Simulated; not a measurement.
# TaCuN2 (R-3m): further runs

The runs below take TaCuN2 through single point, with PBEsol.

Program: an electronic-structure code. These are calculated values, not measurements. Logs are shortened: lines on timing, memory, paths and dates and some standing lists are left out, and cuts for length are marked.

**1. The structure**

Symmetry: R-3m, No. 166, trigonal system. The conventional cell has a = 3.136 Å, b = 3.136 Å, c = 16.740 Å, α = 90.00°, β = 90.00°, γ = 120.00°. Ta (site symmetry -3m) is surrounded by 6 N at 1.98 Å. Cu (site symmetry -3m) has 2 N at 1.99 Å as nearest neighbours. N (site symmetry 3m) is surrounded by 3 Ta at 1.98 Å and 1 Cu at 1.99 Å.

**2. Single point, PBEsol, 11.88 Å³/atom**

Contents of input.yaml:

```yaml
crystal:
  lattice:
    - [1.568, 0.9052852221, 5.58016]
    - [-1.568, 0.9052852221, 5.58016]
    - [0.0, -1.8105704442, 5.58016]
  atoms:
    - { symbol: Ta, position: [0.5, 0.5, 0.5] }
    - { symbol: Cu, position: [0.0, 0.0, 0.0] }
    - { symbol: "N", position: [0.881, 0.881, 0.881] }
    - { symbol: "N", position: [0.119, 0.119, 0.119] }
hamiltonian:
  xc: pbesol
  pseudopotentials: { kind: paw }
kpoints:
  mp_grid: { grid: [8, 8, 8] }
scf:
  occupations: { method: fermi_dirac, width: 0.05 }
output:
  forces: true
  stress: true
  eigenvalues: true
  write_density: true
  write_potential: true
  elf: true
  volumetric_format: npy
```

Potentials or basis: built-in PAW.

Run with:

```bash
$ dft run input.yaml --threads 2 --pin off --max-ram 5632MiB --backend cpu --events-out ev --progress --plain --runs-dir out
```

What it wrote:

```text
Warning: RAYON_NUM_THREADS=2 ignored (pool sized by the plan → 2); use --threads N
basis.fft_grid_basis auto: the FFT boxes are laid along the combinations [[1, -1, 0], [0, 1, 0], [0, -1, 1]] of the cell's own vectors, 3.136, 5.867 and 3.136 Å long. The dense box has 24×40×24 points. Along the cell's own vectors, as sized, it would have 40×40×40, 2.78 times as many. Of the 12 symmetry operations that the crystal satisfies within crystal.symmetry.tolerance (time reversal apart; of a slab, those that keep its plane) the dense box along the cell's own vectors carries 12, and the one as laid loses 8 of those. basis.fft_grid_basis: typed keeps the cell's own vectors: state it where this run's energies or levels are differenced outside the engine with another run's, or held beside a run that keeps those vectors. Those combinations have planes normal to reciprocal vector 3, as the cell's own vectors have. Each planar average written beside output.write_density, output.write_potential has a row for each plane of the box: 24. The volumetric files lie along those combinations, not along the cell's own vectors: a cube or XSF file states them, and fields.json those of NumPy files.
Engine: dft, x86_64-unknown-linux-gnu
Pseudopotentials: kind: paw
Pseudopotential: Ta, paw, valence charge 13, recommended cutoff 420 eV (normal), Ta.paw
Pseudopotential: Cu, paw, valence charge 19, recommended cutoff 420 eV (normal), Cu.paw
Pseudopotential: N, paw, valence charge 5, recommended cutoff 420 eV (normal), N.paw
Functional definition: PBEsol
  exchange = pbesol_x
  correlation = pbesol_c
Crystal: 4 atoms, lattice volume = 47.526 Å³
Basis set: ecut = 420 eV, 913 PW (Γ), FFT grids on a1−a2, a2, −a2+a3, exchange–correlation on 48×80×48 points (8 copies of the dense FFT grid, shifted against one another)
Bands: 26, of which v1, the nominal top of the filled ones, is band 21 counted from 1 (20 counted from 0)
Symmetry: 12 space group operations
Space group: R-3m (ITA 166), of the structure as read, at distance tolerance 3.6e-5 Å
k-points: 65 of 512
Non-local potential: Ta, projectors of the file, l = 0: 3, l = 1: 2, l = 2: 2, l = 3: 1
Non-local potential: Cu, projectors of the file, l = 0: 3, l = 1: 2, l = 2: 3, l = 3: 1
Non-local potential: N, projectors of the file, l = 0: 2, l = 1: 2, l = 2: 1
PAW form: soft (Blöchl's): semilocal exchange-correlation on the pseudo side does not see the compensation charge
PAW frozen core: Ta, regenerated for the run's functional, and the local potential with it (the file was generated under x = pbe(κ = 0.804, μ = 0.2195149727645171), c = pbe(β = 0.06672455060314922))
PAW frozen core: Cu, regenerated for the run's functional, and the local potential with it (the file was generated under x = pbe(κ = 0.804, μ = 0.2195149727645171), c = pbe(β = 0.06672455060314922))
PAW frozen core: N, regenerated for the run's functional, and the local potential with it (the file was generated under x = pbe(κ = 0.804, μ = 0.2195149727645171), c = pbe(β = 0.06672455060314922))
PAW one-centre angular grid: Ta, 590 points (default); XC on 64 Gauss nodes
PAW one-centre angular grid: Cu, 590 points (default); XC on 64 Gauss nodes
PAW one-centre angular grid: N, 110 points (default); XC on 64 Gauss nodes
Initial density: superposition of atomic densities (neutral atoms: chi_scale 0, normalization atom), corrected by the library's trained network
Initial wavefunctions: pseudopotential atomic-orbital guess
Functional: x = pbesol(κ = 0.804, μ = 0.12345679012345678), c = pbesol(β = 0.046)
SCF iter   1: F=—  HF=-17153.072398 eV  |F-HF|=—  |Δ(HF+E_count)|=         —  Δρ=1.58e-2  dr2=1.07e-1  ethr=1.77e-3  ⟨swp⟩=6.0  Hψ=7052  notcnv=0
preconditioner: auto → none  [insulator: Δε(μ)=0.521 eV  Ē_g=8.670 eV  σ=0.050 eV  W_gap=0.99  n_scr=16 (ndim 8)  ℏωp=27.5 eV  f_vac=0.001  D(μ)=0.00/eV (n_scr^D=0)  ε∞_Penn≈11.0]
SCF iter   2: F=—  HF=-17153.051532 eV  |F-HF|=—  |Δ(HF+E_count)|=   2.09e-2  Δρ=4.78e-3  dr2=9.19e-3  ethr=2.54e-4  ⟨swp⟩=2.1  Hψ=2994  notcnv=0  defer=20
SCF iter   3: F=—  HF=-17153.049331 eV  |F-HF|=—  |Δ(HF+E_count)|=   2.20e-3  Δρ=2.45e-3  dr2=1.92e-3  ethr=2.19e-5  ⟨swp⟩=2.0  Hψ=3254  notcnv=0  defer=20
SCF iter   4: F=—  HF=-17153.048955 eV  |F-HF|=—  |Δ(HF+E_count)|=   3.76e-4  Δρ=4.77e-4  dr2=5.03e-5  ethr=4.58e-6  ⟨swp⟩=2.0  Hψ=2284  notcnv=0  defer=20
SCF iter   5: F=—  HF=-17153.048958 eV  |F-HF|=—  |Δ(HF+E_count)|=   2.98e-6  Δρ=5.57e-5  dr2=8.13e-7  ethr=1.20e-7  ⟨swp⟩=2.4  Hψ=2344  notcnv=0  defer=20
SCF iter   6: F=-17153.048958 eV  HF=-17153.048958 eV  |F-HF|=6.10e-9  |Δ(HF+E_count)|=   1.58e-7  Δρ=8.81e-6  dr2=1.10e-8  ethr=2.38e-10  ⟨swp⟩=11.1  Hψ=12250  notcnv=0
SCF 1 converged in 6 iterations: F = -17153.048958 eV  dr2 = 1.10e-8
SCF converged after 6 iterations
Free energy (F): -17153.048958 eV
Harris-Foulkes:  -17153.048958 eV  (|F-HF|=6.10e-9)
Internal energy: -17153.048941 eV  (E = F + TS)
E sigma→0 (E₀):  -17153.048950 eV
Entropy (-TS):   -0.000018 eV (-0.004 meV/atom)
Fermi energy:    13.869227 eV
--- Per-component energies (eV) ---
  E_band       = -546.224227
  E_kinetic    = 937.079333
  E_local      = -5977.851729  (includes V_loc(G=0)·N_el)
  E_nonlocal   = 509.112096
  E_hartree    = 2535.934070
  E_xc         = -425.785371
  E_vxc        = -472.025482  (∫ρ·V_xc dr)
  E_paw        = -10150.840865  (= ΣΔE_a)
  E_vpaw       = -614.407383  (= ΣTr[D̂ρ^β])
  E_aug_tail   = 0.000528  (compensation charges beyond the density's cutoff)
  E_ewald      = -4581.173050
  E_core_change = 0.476046  (= ΣΔE_core)
  E_smearing   = -0.000018  (= −TS)
  E_closure    = -0.000000  (closes the sum)
  Σ components = -17153.048958   (vs F -17153.048958, Δ=0.00e0)
--- Forces (eV/Å), atoms counted from 1 ---
  atom   1  Ta     0.00000000    -0.00000000     0.00000000
  atom   2  Cu    -0.00000000     0.00000000    -0.00000000
  atom   3  N      0.00000000     0.00000000     6.87541484
  atom   4  N      0.00000000     0.00000000    -6.87541484
  max |Σ_I F_I| component: 1.49e-28 eV/Å
--- Stress (GPa, compression-positive) ---
       33.465699       0.000000       0.000000
        0.000000      33.465699      -0.000000
        0.000000      -0.000000      12.315842
  P = ⅓ Tr σ = 26.4157 GPa (264.157 kbar)
--- Band table (eV; the first three rows and the last of 65) ---
  k-point 0: bands = ["-98.1180", "-55.7995", "-55.5839", "-55.5839", "-54.6575", "-21.4042", "-21.1113", "-21.1113", "-3.5846", "0.7600", "5.9505", "6.5667", "6.5667", "10.0421", "10.9065", "11.4479", "11.4479", "11.6651", "11.6651", "12.9437", "12.9437", "15.0644", "15.0644", "15.4509", "17.9547", "21.4921"]
  k-point 1: bands = ["-98.1180", "-55.7994", "-55.5848", "-55.5841", "-54.6515", "-21.3861", "-21.2367", "-21.1373", "-3.1934", "0.3855", "6.2336", "6.7153", "6.8721", "10.0452", "11.0977", "11.4214", "11.4965", "11.6360", "11.6933", "12.0756", "12.2894", "15.4511", "15.8298", "15.8943", "18.0245", "21.0626"]
  k-point 2: bands = ["-98.1179", "-55.7992", "-55.5868", "-55.5847", "-54.6371", "-21.5282", "-21.3406", "-21.1995", "-2.2506", "-0.2937", "6.8312", "7.0877", "7.6419", "9.4226", "10.7720", "11.1162", "11.3284", "11.6554", "11.6843", "11.9337", "12.5437", "15.7287", "16.4572", "16.9242", "17.6632", "20.4749"]
  k-point 64: bands = ["-98.1180", "-55.7996", "-55.5839", "-55.5839", "-54.6575", "-21.4049", "-21.1113", "-21.1113", "-3.4959", "0.4226", "6.6118", "6.6118", "7.2559", "8.9099", "10.3528", "11.1653", "11.1653", "11.4649", "11.4649", "13.5538", "13.5538", "15.0054", "15.0054", "16.5469", "17.4269", "21.7372"]
```

v_z.tsv:

```text
# z_ang	v_es[eV]	v_tot[eV]
# format = dft-planar-average/11
# xc	pbesol
# density_cutoff_ev	1680
# datasets	Ta=:simpson_from_first_knot:soft:shift=-1016877	Cu=:simpson_from_first_knot:soft:shift=-1116002	N=:simpson_from_first_knot:soft:shift=-194789
# lattice	1.568000000	0.905285222	5.580160000
# lattice	-1.568000000	0.905285222	5.580160000
# lattice	0.000000000	-1.810570444	5.580160000
# sites	4
# site	73	0.000000000	0.000000000	8.370240000
# site	29	0.000000000	0.000000000	0.000000000
# site	7	0.000000000	0.000000000	14.748362880
# site	7	0.000000000	0.000000000	1.992117120
0.000000	3.446643e0	-9.578372e0
0.244439	3.604749e0	-9.340851e0
0.488879	4.043430e0	-8.680298e0
0.733318	4.657357e0	-7.756712e0
0.977758	5.347172e0	-6.744523e0
1.222197	6.094993e0	-5.712652e0
[... 16 lines left out ...]
5.377666	4.043430e0	-8.680298e0
5.622106	3.604749e0	-9.340851e0
```

It took 1.6 s on 2 threads of Intel Xeon 6975P-C (Granite Rapids), shared host; peak memory 0.42 GiB.

Results:

* Free energy: -17153.0490 eV
* Pressure: 26.4 GPa
* Largest force: 6.875 eV/Å
* Band gap on the k mesh: 0.69 eV, indirect (least direct gap 1.15 eV)

Caveat: the pressure holds a Pulay correction of +0.4 GPa for the finite cutoff; spin-orbit coupling is left out, which moves the levels of the heavy elements; the PAW data sets come from PBE, with cores solved anew for the run's functional, which leaves a small shift of forces and pressure; forces of over 1 eV/Å show positions far from the minimum, so gaps and moduli don't describe the material at rest.

**3. Single point, PBEsol, 12.13 Å³/atom**

input.yaml: that of step 2 with these lines changed.

```diff
@@ -2,5 +2,5 @@
   lattice:
-    - [1.568, 0.9052852221, 5.58016]
-    - [-1.568, 0.9052852221, 5.58016]
-    - [0.0, -1.8105704442, 5.58016]
+    - [1.568, 0.9052852221, 5.6964133334]
+    - [-1.568, 0.9052852221, 5.6964133334]
+    - [0.0, -1.8105704442, 5.6964133334]
   atoms:
@@ -21,5 +21 @@
   eigenvalues: true
-  write_density: true
-  write_potential: true
-  elf: true
-  volumetric_format: npy
```

Potentials or basis: built-in PAW.

Run with:

```bash
$ dft run input.yaml --threads 2 --pin off --max-ram 5632MiB --backend cpu --events-out ev --progress --plain --runs-dir out
```

It took 1.2 s on 2 threads of Intel Xeon 6975P-C (Granite Rapids), shared host; peak memory 0.41 GiB.

The run converged. Its results:

| Item | Value |
| --- | --- |
| Free energy | -17153.1081 eV |
| Pressure | 21.7 GPa |
| Largest force | 6.673 eV/Å |
| Band gap on the k mesh | 0.83 eV, indirect (least direct gap 1.28 eV) |

Caveat: the pressure holds a Pulay correction of +0.4 GPa for the finite cutoff; spin-orbit coupling is left out, which moves the levels of the heavy elements; the PAW data sets come from PBE, with cores solved anew for the run's functional, which leaves a small shift of forces and pressure; forces of over 1 eV/Å show positions far from the minimum, so gaps and moduli don't describe the material at rest.
